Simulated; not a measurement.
11B NMR of the central transition in Sr3B6H2O13

Cell: a refined structure from the COD whose atoms were relaxed with PBE, the cell held.

```cif
data_Sr3B6H2O13
_symmetry_space_group_name_H-M 'P-1'
_symmetry_Int_Tables_number 2
_cell_length_a 6.6275
_cell_length_b 6.6706
_cell_length_c 11.3930
_cell_angle_alpha 91.060
_cell_angle_beta 94.500
_cell_angle_gamma 93.120
loop_
_atom_site_label
_atom_site_type_symbol
_atom_site_symmetry_multiplicity
_atom_site_Wyckoff_symbol
_atom_site_fract_x
_atom_site_fract_y
_atom_site_fract_z
Sr1 Sr 2 i 0.4311 0.6213 0.7345
Sr3 Sr 2 i 0.1238 0.2733 0.5214
Sr5 Sr 2 i 0.1792 0.7620 0.0275
B7 B 2 i 0.6762 0.2362 0.5589
B9 B 2 i 0.4460 0.1458 0.7230
B11 B 2 i 0.9587 0.6589 0.7726
B13 B 2 i 0.1184 0.0201 0.7986
B15 B 2 i 0.6163 0.7792 0.0649
B17 B 2 i 0.2360 0.0349 0.2981
H19 H 2 i 0.9864 0.3534 0.7467
H21 H 2 i 0.7508 0.6570 0.9058
O23 O 2 i 0.2577 0.6372 0.5223
O25 O 2 i 0.5117 0.7277 0.1641
O27 O 2 i 0.5106 0.2759 0.6244
O29 O 2 i 0.2166 0.9382 0.4173
O31 O 2 i 0.1913 0.2505 0.3087
O33 O 2 i 0.1331 0.7994 0.8052
O35 O 2 i 0.9067 0.0746 0.7877
O37 O 2 i 0.5352 0.7226 0.9569
O39 O 2 i 0.5573 0.9687 0.7312
O41 O 2 i 0.1995 0.1073 0.9180
O43 O 2 i 0.0399 0.4800 0.7154
O45 O 2 i 0.2294 0.1017 0.7039
O47 O 2 i 0.8722 0.5849 0.8832
```

One atom of each set is listed.

Computed with an electronic-structure code: DFT, PBE, plane waves and PAW, scalar-relativistic, 420 eV cutoff, Γ-centred 3×3×2 k-points, Fermi–Dirac smearing 0.02 eV.

11B has I = 3/2 and Q = 40.59 mb (Pyykkö 2018); at 35.2 T its Larmor frequency is ν₀ = 480.9 MHz. Only the quadrupole interaction is simulated: positions count from each site's isotropic chemical shift, and J coupling is left out, as are shift anisotropy and dipolar coupling, which fast spinning averages.

(1) Give C_Q, η, the quadrupolar product P_Q = |C_Q|(1 + η²/3)^½, the second-order isotropic shift and the breadth of the pattern (fast magic-angle spinning) for each B site.

## Answers

(1) 

```
site         first shell  C_Q (MHz)     η  P_Q (MHz)  δ_QIS (ppm)  breadth (kHz)
  B7  3 O at 1.35–1.41 Å       2.36  0.49       2.45       -0.650          0.726
  B9  4 O at 1.43–1.52 Å     -0.646  0.45      0.668      -0.0482         0.0538
 B11  4 O at 1.47–1.51 Å      0.266  0.38      0.272     -0.00799        0.00888
 B13  4 O at 1.45–1.52 Å     -0.429  0.96      0.491      -0.0261         0.0277
 B15  3 O at 1.34–1.41 Å       2.29  0.50       2.39       -0.616          0.688
 B17  4 O at 1.44–1.53 Å     -0.500  0.46      0.517      -0.0289         0.0323
```

δ_QIS = −(ν_Q²/30ν₀²)[I(I+1) − 3/4](1 + η²/3) × 10⁶ ppm with ν_Q = 3|C_Q|/[2I(2I−1)]; it falls as 1/B₀² in ppm, and the breadth as 1/B₀ in kHz.

At B7 and B15 V_zz stands upright on the plane through its three neighbours (within 1°) in each case.

The entry's hydrogen positions were far off; the other atoms hardly move on relaxation.

The run behind this (48 atoms in its input) needed 5.6 min on one thread of Intel Xeon Platinum 8375C (Ice Lake). The command was `dft run input.yaml --threads 1 --pin off --max-ram 3072MiB --backend cpu --events-out ev --progress --plain --runs-dir out`. The host was shared with other jobs. The program was a development build.
